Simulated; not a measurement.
**Li2O: deformation potentials from a series**

```
CELL_PARAMETERS angstrom
0.00000 2.30950 2.30950
2.30950 0.00000 2.30950
2.30950 2.30950 0.00000
ATOMIC_POSITIONS crystal
Li 0.25000 0.25000 0.25000
Li 0.75000 0.75000 0.75000
O 0.00000 0.00000 0.00000
```

Atoms are numbered in the order listed.

The cell is COD entry 1011372, as deposited and not checked against the literature; nothing was relaxed.

These are results of an electronic-structure code, DFT, PBEsol, all-electron LAPW, scalar-relativistic, not measurements.

The runs use a Γ-centred 9×9×9 k mesh, Fermi–Dirac smearing of 0.03 eV, basis error target 0.5 meV/atom, no spin polarisation.

The strain is applied along the Cartesian axes of the cell as listed (the other components stay zero). Fractional coordinates are held (clamped ions).

Only quantities that a quadratic follows smoothly over the whole series are listed; rougher ones are left out.

| εzz | direct gap at Γ, from the mean of the top three filled levels (eV) | singlet less doublet of the top filled triplet at Γ (eV) |
| --- | --- | --- |
| -0.0200 | 5.307 | 0.060 |
| -0.0100 | 5.231 | 0.030 |
| 0.0000 | 5.158 | 0.000 |
| 0.0200 | 5.014 | -0.062 |

Fit the series and give the slopes at zero strain.

Least-squares fits y = p0 + p1 x + p2 x² to the rows give direct gap at Γ, from the mean of the top three filled levels (eV): p1 = -7.32, p2 = 7; singlet less doublet of the top filled triplet at Γ (eV): p1 = -3.05, p2 = -2.3. Without spin–orbit coupling the singlet lies 3b(εzz − εxx) above the doublet in the usual convention, so the shear deformation potential is b = -1.02 eV.

One run, at εzz = 0.0100, is withheld. Predict its row.

The fits give 5.085, -0.031; the run gave 5.085, -0.031.

Run times: 5 timed runs behind this (inputs of 3 atoms) needed 4.9 to 6.7 s of wall time each (median 5 s), on one thread of Arm Neoverse V2 or Intel Xeon 6975P-C (Granite Rapids). Launch command: `dft run input.yaml --threads 1 --pin off --max-ram 4096MiB --backend cpu --events-out ev --progress --plain --runs-dir out`. The hosts were shared with other jobs. The program was a development build.
